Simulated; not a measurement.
Cell and atoms are relaxed with the symmetry kept. Start:

```cif
data_structure
_symmetry_space_group_name_H-M 'P3_121'
_symmetry_Int_Tables_number 152
_cell_length_a 4.6247
_cell_length_b 4.6247
_cell_length_c 10.5000
_cell_angle_alpha 90.000
_cell_angle_beta 90.000
_cell_angle_gamma 120.000
_cell_volume 194.48
loop_
_atom_site_label
_atom_site_type_symbol
_atom_site_symmetry_multiplicity
_atom_site_Wyckoff_symbol
_atom_site_fract_x
_atom_site_fract_y
_atom_site_fract_z
_atom_site_occupancy
Cd1 Cd 3 a 0.00000 0.49363 0.66667 1
Te1 Te 3 b 0.00000 0.49712 0.16667 1
```

All numbers below come from an electronic-structure code, DFT PBE, scalar-relativistic, plane waves, PAW.

Cutoff 420 eV; k points 12×12×4 on the computed 6-atom cell (Γ-centred); Gaussian smearing, width 0.10 eV; no spin polarisation.

**Question.** What does it relax to?

**Answer.** The volume goes down by 0.15 Å³/atom to 32.26 Å³/atom, and the energy falls by 0.1 meV/atom. Final structure:
Space group P6_422 (No. 181). a = 4.618 Å, b = 4.618 Å, c = 10.481 Å, α = 90.00°, β = 90.00°, γ = 120.00°
```tsv
atom	site	symmetry	x	y	z
Cd	3c	222	0.0000	0.5000	0.3333
Te	3d	222	0.0000	0.5000	0.8333
```

This form isn't the usual stable structure of the compound.

Time and hardware: a run of the PBE cell relaxation behind this (6 atoms in its input) took 2.7 min (wall time) on one thread of AMD EPYC 9R45 (Zen 5), with a peak memory of 0.89 GiB. The command was `dft run input.yaml --threads 1 --pin off --max-ram 2560MiB --backend cpu --events-out ev --progress --plain --runs-dir out`. The host was shared with other jobs. The program was a development build.
